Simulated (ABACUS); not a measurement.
Crystal: ZrCu.

```
CELL_PARAMETERS angstrom
3.25266 0.00000 0.00000
0.00000 3.25266 0.00000
0.00000 0.00000 3.25266
ATOMIC_POSITIONS crystal
Zr 0.50000 0.50000 0.50000
Cu 0.00000 0.00000 0.00000
```

The cell comes from a database or a generator and needn't be the stable form of this composition.

```yaml
Program: ABACUS 3.10.1
Task: single point
Functional: PBE
Potentials_or_basis: PseudoDojo NC SR 0.4.1 PBE standard
Cutoff: 1252 eV
Density_cutoff: 5007 eV
Basis: plane waves
k_mesh: 8 × 8 × 8
Occupations: fermi-dirac, width 0.05 eV
Spin: no spin polarisation
```

On this cell: largest force zero by symmetry; band gap on the k mesh none (metal or under the smearing width).

The same run follows on a disturbed copy (atoms moved at random, drawn with an rms of 0.05 Å):

```
Zr Cu
1.0
     3.25266    0.00000    0.00000
     0.00000    3.25266    0.00000
     0.00000    0.00000    3.25266
Zr Cu
1 1
Direct
  0.49711 0.48893 0.49318
  0.98253 0.00056 0.00412
```

Task: What changes?

Result: The energy (extrapolated to zero smearing) moves by +4.2 meV/atom; largest force 0.243 eV/Å; band gap on the k mesh none (metal or under the smearing width).

Forces in eV/Å, atoms in the order of the input:
```
Zr  -0.163  0.131  0.123
Cu   0.163 -0.131 -0.123
```

Time and hardware: of two timed runs behind this (PBE single point; inputs of 2 atoms), the shorter took 15 s of wall time and the longer 86 s, on 4 MPI ranks of AMD EPYC 7R13 (Zen 3). Launch command: `OMP_NUM_THREADS=1 mpirun -np 4 abacus > log`. The hosts were shared with other jobs.
